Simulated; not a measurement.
Input for the program (plane-wave DFT, PAW):

```yaml
crystal:
  lattice:
    - [7.67810532, 0.0, 0.0]
    - [-1.91952633, 3.32471713, 0.0]
    - [0.0, 0.0, 3.9190423067]
  atoms:
    - { symbol: "Y", position: [0.0, 0.0, 0.0] }
    - { symbol: "Y", position: [0.5, 0.0, 0.0] }
    - { symbol: H, position: [0.1666666667, 0.6666666667, 0.0] }
    - { symbol: H, position: [0.6666666667, 0.6666666667, 0.0] }
    - { symbol: Se, position: [0.3333333333, 0.3333333333, 0.5] }
    - { symbol: Se, position: [0.8333333333, 0.3333333333, 0.5] }
basis:
  ecutwfc: 500
kpoints:
  mp_grid: { grid: [10, 10, 8] }
hamiltonian:
  xc: r2scan
scf:
  occupations: { method: gaussian, width: 0.1 }
output:
  forces: true
  stress: true
  eigenvalues: true
```

Run as
```bash
dft run input.yaml --threads 2 --pin off --max-ram 5120MiB --backend cpu --events-out ev --progress --plain --runs-dir out
```

Theory: DFT r2SCAN, scalar-relativistic, plane waves, PAW.

Part of what the program printed, abridged:

```
Pseudopotentials: kind: paw
Pseudopotential: Y, paw, valence charge 11, recommended cutoff 500 eV (meta_gga)
Pseudopotential: H, paw, valence charge 1, recommended cutoff 500 eV (meta_gga)
Pseudopotential: Se, paw, valence charge 16, recommended cutoff 500 eV (meta_gga)
Functional definition: r2SCAN
Crystal: 6 atoms, lattice volume = 100.043 Å³
Basis set: ecut = 500 eV, 2511 PW (Γ), exchange–correlation on 240×120×120 points (64 copies of the dense FFT grid, shifted against one another)
Bands: 34, of which v1, the nominal top of the filled ones, is band 28 counted from 1 (27 counted from 0)
Symmetry: 8 space group operations
Space group: P-6m2 (ITA 187), of the structure as read, at distance tolerance 4.6e-5 Å
k-points: 180 of 800 (time reversal used)
Initial density: superposition of atomic densities (neutral atoms: chi_scale 0, normalization atom), corrected by the library's trained network
Initial wavefunctions: pseudopotential atomic-orbital guess
Functional: x = r2scan, c = r2scan; τ floored in thin density (d = 2e-4 eV/Å³)
SCF iter   1: F=—  HF=-18717.496354 eV  |F-HF|=—  |Δ(HF+E_count)|=         —  Δρ=6.51e-3  dr2=5.59e-2  dr2_τ=2.72e-2  ethr=1.77e-3  ⟨swp⟩=5.6  Hψ=24236  notcnv=0
SCF iter   2: F=—  HF=-18717.602557 eV  |F-HF|=—  |Δ(HF+E_count)|=   1.06e-1  Δρ=4.13e-3  dr2=2.00e-2  dr2_τ=4.57e-4  ethr=9.98e-5  ⟨swp⟩=2.4  Hψ=12103  notcnv=0  defer=292
SCF iter   3: F=—  HF=-18717.601138 eV  |F-HF|=—  |Δ(HF+E_count)|=   1.42e-3  Δρ=8.29e-4  dr2=3.37e-4  dr2_τ=1.17e-4  ethr=3.58e-5  ⟨swp⟩=2.0  Hψ=8248  notcnv=0  defer=112
automatic band count: iteration 3 solves 33 bands in place of 34: the levels show a gap, and the empty bands left out lie too high to hold charge; the band table lists the bands solved (type scf.n_extra_bands for more)
SCF iter   4: F=—  HF=-18717.601369 eV  |F-HF|=—  |Δ(HF+E_count)|=   2.31e-4  Δρ=4.30e-4  dr2=1.26e-4  dr2_τ=7.63e-6  ethr=6.02e-7  ⟨swp⟩=2.0  Hψ=10868  notcnv=0  defer=112
SCF iter   5: F=—  HF=-18717.601406 eV  |F-HF|=—  |Δ(HF+E_count)|=   3.73e-5  Δρ=1.34e-4  dr2=2.61e-5  dr2_τ=5.60e-7  ethr=2.26e-7  ⟨swp⟩=2.0  Hψ=7663  notcnv=0  defer=112
SCF iter   6: F=—  HF=-18717.601408 eV  |F-HF|=—  |Δ(HF+E_count)|=   2.34e-6  Δρ=3.01e-5  dr2=1.27e-6  dr2_τ=2.12e-8  ethr=4.66e-8  ⟨swp⟩=2.0  Hψ=7618  notcnv=0  defer=112
SCF iter   7: F=-18717.601409 eV  HF=-18717.601409 eV  |F-HF|=7.27e-9  |Δ(HF+E_count)|=   1.68e-7  Δρ=4.73e-6  dr2=3.59e-8  dr2_τ=1.12e-9  ethr=1.79e-10  ⟨swp⟩=6.3  Hψ=25769  notcnv=0
SCF 1 converged in 7 iterations: F = -18717.601409 eV  dr2 = 3.59e-8
SCF converged after 7 iterations
Free energy (F): -18717.601409 eV
Harris-Foulkes:  -18717.601409 eV  (|F-HF|=7.27e-9)
Internal energy: -18717.601409 eV  (E = F + TS)
E sigma→0 (E₀):  -18717.601409 eV
Fermi energy:    11.158290 eV
--- Per-component energies (eV) ---
  E_band       = -926.447423
  E_kinetic    = 880.040304
  E_local      = -5791.853198  (includes V_loc(G=0)·N_el)
  E_nonlocal   = -1091.193351
  E_hartree    = 2706.943629
  E_xc         = -557.045763
  E_vxc        = -688.126159  (∫ρ·V_xc dr)
  E_paw        = -9532.993695  (= ΣΔE_a)
  E_vpaw       = 315.727808  (= ΣTr[D̂ρ^β])
  E_aug_tail   = -0.001279  (compensation charges beyond the density's cutoff)
  E_vtau       = 35.074003  (kinetic-family band-sum trace: ∫τ·v_τ [+ j·A + Jᵃ·Aᵃ] dr)
  E_ewald      = -5327.660608
  E_core_change = -3.837447  (= ΣΔE_core)
  E_smearing   =  0.000000  (= −TS)
--- Forces (eV/Å), atoms counted from 1 ---
  atom   1  Y      0.00001079     0.00000623     0.00000000
  atom   2  Y      0.00001079     0.00000623     0.00000000
  atom   3  H     -0.00000308    -0.00000178     0.00000000
  atom   4  H     -0.00000308    -0.00000178     0.00000000
  atom   5  Se    -0.00000771    -0.00000445     0.00000000
  atom   6  Se    -0.00000771    -0.00000445     0.00000000
--- Stress (GPa, compression-positive) ---
       -0.009712       0.000029       0.000000
        0.000029      -0.009745       0.000000
        0.000000       0.000000      -0.009552
  P = ⅓ Tr σ = -0.0097 GPa (-0.097 kbar)
--- Band table (eV; the first three rows and the last of 180) ---
  k-point 0: bands = ["-37.4148", "-37.4144", "-37.4124", "-37.4122", "-37.4121", "-37.4121", "-37.3878", "-37.3877", "-37.3877", "-37.3871", "-33.3440", "-33.3215", "-12.8802", "-12.6649", "-12.6206", "-12.6179", "-12.5543", "-12.5543", "-3.3654", "-2.4157", "4.8773", "6.6040", "7.8311", "8.1077", "8.5052", "8.7247", "8.7247", "8.7654", "12.1937", "13.3926", "14.0315", "14.4637", "14.4637"]
  k-point 1: bands = ["-37.4147", "-37.4144", "-37.4125", "-37.4122", "-37.4121", "-37.4121", "-37.3878", "-37.3877", "-37.3877", "-37.3871", "-33.3428", "-33.3204", "-12.8727", "-12.6963", "-12.6434", "-12.6149", "-12.5520", "-12.5520", "-3.2560", "-2.4101", "4.9940", "6.0148", "7.5936", "8.0830", "8.6205", "8.7781", "8.7781", "8.9302", "12.4592", "13.6505", "13.6505", "13.8316", "14.1325"]
  k-point 2: bands = ["-37.4145", "-37.4142", "-37.4126", "-37.4123", "-37.4122", "-37.4122", "-37.3878", "-37.3877", "-37.3877", "-37.3871", "-33.3398", "-33.3175", "-12.8544", "-12.7708", "-12.6979", "-12.6076", "-12.5465", "-12.5465", "-2.9759", "-2.3987", "5.0070", "5.3311", "7.1359", "7.8733", "8.3091", "8.9088", "8.9088", "9.5455", "12.9356", "12.9356", "13.2454", "13.6209", "14.8224"]
  k-point 179: bands = ["-37.4139", "-37.4139", "-37.4128", "-37.4128", "-37.4124", "-37.4124", "-37.3875", "-37.3875", "-37.3872", "-37.3872", "-33.3135", "-33.3135", "-12.7742", "-12.7742", "-12.7720", "-12.7720", "-12.6556", "-12.6556", "-2.3812", "-2.3812", "6.2147", "6.2147", "6.5673", "6.5673", "7.1604", "7.1604", "7.8239", "7.8239", "14.8452", "14.8452", "15.0432", "15.0432", "15.6853"]
```

The run converged.

Time: 36 s on 2 threads of Intel(R) Xeon(R) Platinum 8488C (Sapphire Rapids), on a shared host, peak memory 1 GiB.